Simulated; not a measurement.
**IrPt under changes of volume**

One of the cells (15.111 Å³/atom); the others are scaled copies at fixed shape and fractional positions:

```
Pt Ir
1.0
     1.39242    0.80392    4.49970
    -1.39242    0.80392    4.49970
     0.00000   -1.60783    4.49970
Pt Ir
1 1
Direct
  0.50000 0.50000 0.50000
  0.00000 0.00000 0.00000
```

The cell comes from a database or a generator and needn't be the stable form of this composition.

- Program: an electronic-structure code
- Functional: LDA
- Potentials or basis: all-electron LAPW, scalar-relativistic
- Cutoff: 271 eV (chosen from the basis error)
- Basis error allowed: 0.001 eV/atom
- k mesh: 11 × 11 × 11
- Occupations: fermi-dirac, width 0.05 eV
- Spin: no spin polarisation

```csv
volume (Å³/atom),energy over the lowest point (meV/atom),pressure (GPa)
14.204,0.00,2.3
14.506,2.85,-5.0
14.809,?,?
15.111,45.66,-17.0
15.413,82.62,-21.9
15.715,128.25,-26.2
16.017,181.43,-29.9
```

Question: What does the run at 14.809 Å³/atom give?

Answer: Energy over the lowest point 18.60 meV/atom; pressure -11.4 GPa.

Worked out: A Birch-Murnaghan fit of order 3 (a polynomial in V^(-2/3)) to the other rows has its minimum at 14.29 Å³/atom with B0 = V·E''(V) = 354 GPa and B' = 5.2 at fixed shape and positions, which overstates the stiffness. It gives 18.63 meV/atom at 14.809 Å³/atom, against the run's 18.60, and -dE/dV = -11.5 GPa, against -11.4.

Energies are extrapolated to zero smearing.

Cost: 7 timed runs behind this (LDA single point; inputs of 2 atoms) took 33 to 36 s of wall time each (median 36 s), on one thread of AMD EPYC 9R45 (Zen 5). Launch command: `dft run input.yaml --threads 1 --pin off --max-ram 3072MiB --backend cpu --events-out ev --progress --plain --runs-dir out`. The hosts were shared, and the program was a development build.
